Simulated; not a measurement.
## Ta2Tl4S11 — ¹⁸¹Ta nuclear quadrupole resonance

Cell: a Materials Project structure (computed, not necessarily an observed phase), atoms as given.

```cif
data_Ta2Tl4S11
_symmetry_space_group_name_H-M 'P-1'
_symmetry_Int_Tables_number 2
_cell_length_a 8.0019
_cell_length_b 9.0165
_cell_length_c 13.3193
_cell_angle_alpha 72.135
_cell_angle_beta 89.209
_cell_angle_gamma 85.251
loop_
_atom_site_label
_atom_site_type_symbol
_atom_site_symmetry_multiplicity
_atom_site_Wyckoff_symbol
_atom_site_fract_x
_atom_site_fract_y
_atom_site_fract_z
Ta1 Ta 2 i 0.6644 0.8906 0.8093
Ta3 Ta 2 i 0.8754 0.6371 0.6950
Tl5 Tl 2 i 0.7579 0.5797 0.4149
Tl7 Tl 2 i 0.4987 0.7264 0.1143
Tl9 Tl 2 i 0.7840 0.0357 0.4271
Tl11 Tl 2 i 0.9417 0.2384 0.0238
S13 S 2 i 0.9951 0.2927 0.4661
S15 S 2 i 0.6107 0.8082 0.6284
S17 S 2 i 0.9546 0.3558 0.7544
S19 S 2 i 0.8954 0.5110 0.1866
S21 S 2 i 0.6049 0.5716 0.6484
S23 S 2 i 0.6335 0.1390 0.6682
S25 S 2 i 0.2721 0.0428 0.0440
S27 S 2 i 0.4777 0.6843 0.8813
S29 S 2 i 0.2725 0.3980 0.1119
S31 S 2 i 0.0444 0.1328 0.2545
S33 S 2 i 0.4126 0.0716 0.7471
```

One atom of each set is listed.

All values are calculated (DFT, PBE, plane waves and PAW, scalar-relativistic, 420 eV cutoff, Γ-centred 4×4×3 k-points, Fermi–Dirac smearing 0.02 eV), not measured.

¹⁸¹Ta: I = 7/2, Q = 3170 mb (year-2017 value). Static lattice, zero field.

Q: At which frequencies do the ¹⁸¹Ta NQR lines lie?

A: For I = 7/2 and η = 0 the lines are |C_Q|/14 times 1, 2 and 3; η shifts the lowest up most. At large η the states mix, and weaker lines appear at sums of the main ones; lines under 5 % of the strongest are left out.

| site | atoms | V_zz (10²¹ V/m²) | C_Q (MHz) | η | line frequencies (MHz) |
| --- | --- | --- | --- | --- | --- |
| Ta1 | 2 | 14.74 | 1130 | 0.43 | 121.8, 151.1, 237.6, 272.8 |
| Ta3 | 2 | 16.08 | 1233 | 0.55 | 153.8, 161.7, 255.9, 315.5 |

The largest force is 0.4 eV/Å, so the atoms aren't at the calculated equilibrium and relaxing them would move these values. Without spin–orbit coupling the gradients at and beside Ta can be off by some per cent, at some sites by more. With these PAW files V_zz is typically within 2 to 3 % of all-electron values, but misses above 10 % occur on Ta.

The run behind this (34 atoms in its input) took 2.1 min of wall time on 4 threads of Arm Neoverse V2, with a peak memory of 5 GiB. Launch command: `dft run input.yaml --threads 4 --pin off --max-ram 8192MiB --backend cpu --events-out ev --progress --plain --runs-dir out`. The host was shared, and the program was a development build.
